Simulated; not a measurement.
Crystal: AgAu.

```
Au Ag
1.0
     2.93517    0.00000    0.00000
    -1.46758    2.54193    0.00000
     0.00000    0.00000    4.69691
Au Ag
1 1
Cartesian
  1.4676 0.8473 0.0000
  0.0000 0.0000 2.3485
```

The cell comes from a database or a generator and needn't be the stable form of this composition.

Base run:

| Quantity | Value |
| --- | --- |
| Program | unnamed code |
| Functional | r2SCAN |
| Potentials or basis | built-in PAW |
| Cutoff | 500 eV |
| Density cutoff | 2000 eV |
| k mesh | 10 × 10 × 6 |
| Occupations | fermi-dirac, width 0.05 eV |
| Spin | spin-orbit coupling, no magnetisation |

Its results: band gap on the k mesh none (metal or under the smearing width); pressure -1.4 GPa.

Question: The run is repeated on the same cell with these changes: spin from spin-orbit coupling, no magnetisation to no spin polarisation; potential files from those of the base run to others of the same set. What comes out?

Answer: Band gap on the k mesh none (metal or under the smearing width); pressure -0.3 GPa.

Caveats: the PAW data sets come from PBE, with cores solved anew for the run's functional, which leaves a small shift of forces and pressure.

Not every run made on this cell is shown here.

Wall times with 2 atoms in the input: r2SCAN band structure, 12 s; r2SCAN band structure with spin-orbit coupling, 47 s. They ran on 2 threads of Arm Neoverse V1. This isn't a like-for-like benchmark. The hosts were shared, so the times are rough. The program was a development build.
